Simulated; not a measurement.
**ZnO2: a line through an energy map**

An exercise on one series of results from a longer session: the logs are not shown, and one member is left open.

Program: an electronic-structure code. Level of theory: DFT LDA, scalar-relativistic, plane waves, PAW. These are calculated values, not measurements.

42 further runs of the same task are left out: 42 set aside as unsound or not needed.

### The structure to begin with

It takes space group Pa-3 (No. 205, cubic). The conventional cell has a = 4.802 Å, b = 4.802 Å, c = 4.802 Å, α = 90.00°, β = 90.00°, γ = 90.00°. Zn (site symmetry -3) has 6 O at 2.07 Å as nearest neighbours. Around O (site symmetry 3) lie 1 O at 1.46 Å and 3 Zn at 2.07 Å.

As a file:

```xyz
12
Lattice="4.8023 0.0000 0.0000 0.0000 4.8023 0.0000 0.0000 0.0000 4.8023" Properties=species:S:1:pos:R:3 pbc="T T T"
Zn    0.0000    2.4012    2.4012
Zn    2.4012    2.4012    0.0000
Zn    2.4012    0.0000    2.4012
Zn    0.0000    0.0000    0.0000
O     1.9805    0.4206    4.3817
O     0.4206    4.3817    1.9805
O     4.3817    1.9805    0.4206
O     2.8218    2.8218    2.8218
O     1.9805    1.9805    1.9805
O     0.4206    2.8218    4.3817
O     4.3817    0.4206    2.8218
O     2.8218    4.3817    0.4206
```

It goes back to an entry of the Materials Project, which need not be the stable form.

It is the result of an earlier relaxation at this level (volume 9.23 Å³/atom; gap on the mesh: 2.34 eV).

### Plan of the line

The energy is mapped over volume and the cell's shape.

The axes are (1) volume per atom: 9 values from 8.491 to 9.968 Å³; (2) length along [111] over the lengths across it, relative to the cubic cell: 9 values from 0.834 to 1.200.

Nothing else is relaxed (fractional coordinates fixed). Energies count from the relaxed crystal. Points are written as (first, second).

The first run:

File input.yaml:

```yaml
crystal:
  lattice:
    - [4.6749359637, -0.1396221864, -0.1396221864]
    - [-0.1396221864, 4.6749359637, -0.1396221864]
    - [-0.1396221864, -0.1396221864, 4.6749359637]
  atoms:
    - { symbol: Zn, position: [0.0, 0.5, 0.5] }
    - { symbol: Zn, position: [0.5, 0.5, 0.0] }
    - { symbol: Zn, position: [0.5, 0.0, 0.5] }
    - { symbol: Zn, position: [0.0, 0.0, 0.0] }
    - { symbol: O, position: [0.4124106094, 0.0875893906, 0.9124106094] }
    - { symbol: O, position: [0.0875893906, 0.9124106094, 0.4124106094] }
    - { symbol: O, position: [0.9124106094, 0.4124106094, 0.0875893906] }
    - { symbol: O, position: [0.5875893906, 0.5875893906, 0.5875893906] }
    - { symbol: O, position: [0.4124106094, 0.4124106094, 0.4124106094] }
    - { symbol: O, position: [0.0875893906, 0.5875893906, 0.9124106094] }
    - { symbol: O, position: [0.9124106094, 0.0875893906, 0.5875893906] }
    - { symbol: O, position: [0.5875893906, 0.9124106094, 0.0875893906] }
basis:
  ecutwfc: 520.0
kpoints:
  mp_grid: { grid: [6, 6, 6] }
hamiltonian:
  xc: lda
  pseudopotentials: { kind: paw, paw: { folder: soft_1 } }
scf:
  occupations: { method: gaussian, width: 0.05 }
output:
  forces: true
  stress: true
  eigenvalues: true
```

The run is started by

```sh
$ dft run input.yaml --threads 4 --pin off --max-ram 8192MiB --backend cpu --events-out ev --progress --plain --runs-dir out
```

Among the steps run: Grid point (8.491 Å³, 0.913); Point (8.676 Å³, 0.913); Grid point (9.045 Å³, 0.913); Point (9.229 Å³, 0.913); The run at (9.414 Å³, 0.913); Point (9.598 Å³, 0.913); Point (9.783 Å³, 0.913); Grid point (9.968 Å³, 0.913).

One table of the session follows, with a row left open; its other results are not shown here.

```
volume per atom (Å³)  energy (meV/atom)  slope (meV/atom per Å³)  pressure (GPa)  band gap on the k-mesh (eV)  largest force on an atom (eV/Å)
               8.491                 81                     −123            19.7                         2.08                             4.07
               8.676                 62                      −88            14.1                         2.01                             3.71
               8.860                 49                      −57             9.1                         1.95                             3.38
               9.045                  ?                        ?               ?                            ?                                ?
               9.229                 38                       −3             0.5                         1.82                             2.77
               9.414                 40                       20            −3.1                         1.76                             2.49
               9.598                 45                       40            −6.4                         1.70                             2.23
               9.783                 54                       58            −9.3                         1.64                             1.98
               9.968                 66                       74           −11.9                         1.58                             1.74
```

**Question.** Estimate the row for volume per atom (Å³) = 9.045.

Worked estimate for «energy (meV/atom)». A straight line through the neighbours (8.860, 49) and (9.229, 38) gives 49 + (38 − 49) × (9.045 − 8.860) / (9.229 − 8.860) = 43; a parabola fitted to 4 rows on both sides gives 41.

**Answer.** energy (meV/atom): 41; slope (meV/atom per Å³): −28; pressure (GPa): 4.5; band gap on the k-mesh (eV): 1.88; largest force on an atom (eV/Å): 3.07. In «energy (meV/atom)» the line misses by +2 and the parabola by +0.

Energies count from the relaxed crystal. Rows without a step come from runs not printed here or follow by symmetry. Slopes come from the forces (and the stress, where the cell changes), not from differences of energies.

Caveats from the session: Warnings in the runs' records: pseudo functional mismatch.

Time and hardware: 10 timed runs behind this (inputs of 12 atoms) took 6.1 s to 11 min of wall time each (median 8.1 s), on 4 threads of Arm Neoverse V2 or Intel Xeon Platinum 8259CL (Skylake/Cascade Lake). For example: LDA cell relaxation, 6.1 s; LDA single point (8 runs), 7.4 to 10 s each. This isn't a like-for-like benchmark. The hosts were shared, so the times are rough. The program was a development build.
